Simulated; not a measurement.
Energy ranking of NbH2 structures

Computed with DFT PBE, scalar-relativistic, plane waves, PAW. Settings: cutoff 420 eV, Γ-centred meshes no coarser than 0.19 Å⁻¹ for metals and 0.3 Å⁻¹ for insulators (2π included), Gaussian smearing.

Temperature and zero-point effects are left out. Larger cells and other orderings weren't all tried, so the list isn't exhaustive. For metals, differences of a few meV/atom aren't resolved. No dispersion correction is applied, so the spacing between layers, chains or molecules is poorly fixed, and with it the volume and density (NbH2 R3m). No run is spin-polarised.

```
#                            started from      space group  atoms  V (Å³/atom)  ΔE (meV/atom)  gap on mesh (eV)  rattle test
1                           database cell  Fm-3m (No. 225)      3          7.9              0              0.00      returns
2  sites of a reported KHg2 cell, changed    Imma (No. 74)      6          9.1            407              0.00            -
3                     3R molybdenite type    R3m (No. 160)      3         12.6            436              0.00            -
```

The lowest structure: Space group Fm-3m (No. 225), cubic, a = 4.560 Å. Nb has 8 H at 1.97 Å; H has 4 Nb at 1.97 Å and 6 H at 2.28 Å. Its energy against the elements is -0.24 eV/atom. Formation energies are uncorrected and refer to the lowest elemental structures computed at the same level (H₂ as a molecule).

```xyz
3
Lattice="0.0000 2.2800 2.2800 2.2800 0.0000 2.2800 2.2800 2.2800 0.0000" Properties=species:S:1:pos:R:3 pbc="T T T"
Nb    0.0000    0.0000    0.0000
H     1.1400    1.1400    1.1400
H     3.4200    3.4200    3.4200
```

The second: Space group Imma (No. 74), orthorhombic, a = 2.750 Å, b = 5.007 Å, c = 7.908 Å. Around Nb lie 4 H at 2.00 Å; around H lie 2 Nb at 2.00 Å, 1 H at 2.07 Å, 3 H at 2.24–2.35 Å and 2 Nb at 2.40 Å.

Timing: 10 of the runs behind this took 3.1 s to 6.5 min of wall time each (median 7.7 s), on 1 to 4 threads of AMD EPYC 7R43 (Zen 3) or Arm Neoverse V1 (where recorded). For example: PBE relaxation (2 atoms), 9.1 s on one thread; PBE cell relaxation (7 runs), 3.1 s to 6.5 min each on 1 to 4 threads. Launch command of the longest: `dft run input.yaml --threads 1 --pin off --max-ram 2560MiB --backend cpu --events-out ev --progress --plain --runs-dir out`. Each time covers all that its run computed. Some hosts were shared, and the program was a development build.
